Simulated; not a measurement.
**CaF₂: moving F off its site**

CaF₂, Fm-3m, a = 5.510 Å. The program: PBE, PAW, 420 eV, Γ-centred 4×4×4 mesh on 12 atoms, Gaussian smearing 0.05 eV; no spin polarisation.

```yaml
crystal:
  lattice:
    - [5.51044, 0.00000, 0.00000]
    - [0.00000, -5.51044, 0.00000]
    - [0.00000, 0.00000, -5.51044]
  atoms:
    - { symbol: Ca, position: [0.00000, 0.00000, 0.00000] }
    - { symbol: Ca, position: [0.50000, 0.50000, 0.00000] }
    - { symbol: Ca, position: [0.50000, 0.00000, 0.50000] }
    - { symbol: Ca, position: [0.00000, 0.50000, 0.50000] }
    - { symbol: F, position: [0.25000, 0.25000, 0.25000] }
    - { symbol: F, position: [0.75000, 0.75000, 0.25000] }
    - { symbol: F, position: [0.75000, 0.25000, 0.75000] }
    - { symbol: F, position: [0.25000, 0.75000, 0.75000] }
    - { symbol: F, position: [0.75000, 0.75000, 0.75000] }
    - { symbol: F, position: [0.25000, 0.25000, 0.75000] }
    - { symbol: F, position: [0.25000, 0.75000, 0.25000] }
    - { symbol: F, position: [0.75000, 0.25000, 0.25000] }
```

Atom 5 (F) moves by x along the unit vector (0.707, 0.707, 0.000), with its periodic images; all else is held. y is the free energy of the cell over the start, F the force along the path summed over the moved atoms. Symmetry makes y even in x.

| x (Å) | y (meV) | F (eV/Å) |
| --- | --- | --- |
| -0.450 | ? | ? |
| -0.270 | 173.9 | 1.35 |
| -0.090 | 18.5 | 0.41 |
| 0.000 | 0.0 | 0.00 |
| 0.135 | 42.0 | -0.63 |
| 0.180 | 75.3 | -0.85 |
| 0.225 | 119.1 | -1.09 |
| 0.315 | 240.6 | -1.62 |
| 0.360 | 320.2 | -1.92 |
| 0.405 | 413.6 | -2.24 |

Q: Fit y = c2 x² + c4 x⁴ to the energies of the other rows, give the force constant, and predict energy and force of the missing row.

A: Least squares on the rows shown. y = 2276.7 x² + 1493.9 x⁴. The force constant is 2 c2 = 4.55 eV/Å² (for all images moving together, not for a lone atom). The force −dy/dx at the missing row is 2.59 eV/Å (computed 2.59). At x = -0.450 the fit asked for gives 522.3 meV. The run gave 522.2 meV, so the fit is 0.1 meV too high, a small miss on the scale of the series.

Cost: 10 runs of about 3 core-minutes in all, on AMD EPYC 7R43 (Zen 3) (shared hosts).